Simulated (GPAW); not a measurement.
FePbO3 in GPAW: the effect of starting spin order

Crystal: FePbO3.

```
Pb Fe O
1.0
     7.89509    0.00000    0.00000
     0.00000    3.94754    0.00000
     0.00000    0.00000    3.94754
Pb Fe O
2 2 6
Direct
  0.00000 0.00000 0.00000
  0.50000 0.00000 0.00000
  0.25000 0.50000 0.50000
  0.75000 0.50000 0.50000
  0.00000 0.50000 0.50000
  0.50000 0.50000 0.50000
  0.25000 0.00000 0.50000
  0.75000 0.00000 0.50000
  0.25000 0.50000 0.00000
  0.75000 0.50000 0.00000
```

Measurements of this composition are mostly on another form, of space group No. 63.

Alike in all runs:

```yaml
Program: GPAW 26.7.0
Task: single point
Functional: PBEsol
Potentials_or_basis: PAW data sets generated in the run's folder for this functional
Cutoff: 800 eV
Basis: pw
k_mesh: 3 × 6 × 6
Occupations: fermi-dirac, width 0.05 eV
```

```csv
starting spin order,spin,starting moments,energy over the lowest run (meV/atom),pressure (GPa),final net moment (μB),final largest site moment (μB)
nm,no spin polarisation,-,?,?,?,?
fm,"collinear spin, ferromagnetic start","[0.0, 0.0, 3.0, 3.0, 0.0, 0.0, 0.0, 0.0, 0.0, 0.0] μB",0.0,-11.8,7.68,3.07
afm,"collinear spin, antiferromagnetic start","[0.0, 0.0, 3.0, -3.0, 0.0, 0.0, 0.0, 0.0, 0.0, 0.0] μB",3.7,-11.9,0.00,3.02
fm  larger moments,"collinear spin, ferromagnetic start","[0.0, 0.0, 4.5, 4.5, 0.0, 0.0, 0.0, 0.0, 0.0, 0.0] μB",0.0,-11.8,7.68,3.07
afm larger moments,"collinear spin, antiferromagnetic start","[0.0, 0.0, 4.5, -4.5, 0.0, 0.0, 0.0, 0.0, 0.0, 0.0] μB",3.7,-11.9,0.00,3.02
```

**Question.** What does the run with starting spin order nm give?

**Answer.** Energy over the lowest run 189.3 meV/atom; pressure -19.4 GPa; final net moment 0.00 μB; final largest site moment 0.00 μB.

Time and hardware: 5 timed runs behind this (PBEsol single point; inputs of 10 atoms) needed 4.4 to 12 min of wall time each (median 10 min), on one thread of Arm Neoverse V1. The hosts were shared, so the times are rough.
